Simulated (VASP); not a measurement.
## TlCl in VASP: the effect of dispersion

The system is TlCl.

```
Tl Cl
1.0
     0.00000    3.21955    3.21955
     3.21955    0.00000    3.21955
     3.21955    3.21955    0.00000
Tl Cl
1 1
Direct
  0.00000 0.00000 0.00000
  0.50000 0.50000 0.50000
```

The cell comes from a database or a generator and needn't be the stable form of this composition.

Alike in all runs:

| Property | Result |
| --- | --- |
| Program | VASP 6.6.1 |
| Task | relaxation of cell and atoms |
| Functional | revPBE |
| Potentials or basis | VASP PAW PBE potentials, release 64 (Tl_d, Cl) |
| Cutoff | 600 eV |
| k mesh | 7 × 7 × 7 |
| Occupations | fermi-dirac, width 0.05 eV |
| Spin | no spin polarisation |

Each run relaxes the cell or the atoms first.

```csv
dispersion,relaxed volume (Å³/atom),gap on the mesh (eV)
none,37.53,3.16
D2,33.37,2.88
D3,40.05,3.26
D3(BJ),38.82,3.22
D4,35.52,3.04
dDsC,?,?
```

Question: What does the run with dispersion dDsC give?

Answer: Relaxed volume 32.87 Å³/atom; gap on the mesh 2.84 eV.

Caveats: the PAW data sets were made with another functional, which shifts forces and pressure a little; spin-orbit coupling is left out, which as a rule narrows the gap of such compounds by several tenths of an eV; an odd mesh through Γ misses points on the zone boundary, where band edges often lie; the volume moved by over 15 % at a fixed basis, so the end points are rough (some runs); the relaxation stopped at its first step, so nothing moved (some runs).

Run times: 6 timed runs behind this (inputs of 2 atoms) took 13 to 90 s of wall time each (median 57 s), on one MPI rank of AMD EPYC 9R45 (Zen 5). Among them: revPBE+D2 cell relaxation, 13 s; revPBE cell relaxation, 40 s; revPBE+D3(BJ) cell relaxation, 71 s; revPBE+D3 cell relaxation, 74 s; revPBE+D4 cell relaxation, 90 s. Launch command: `mpirun -np 1 vasp_std > vasp.out`. Each time covers all that its run computed. The hosts were shared with other jobs, which can slow a run.
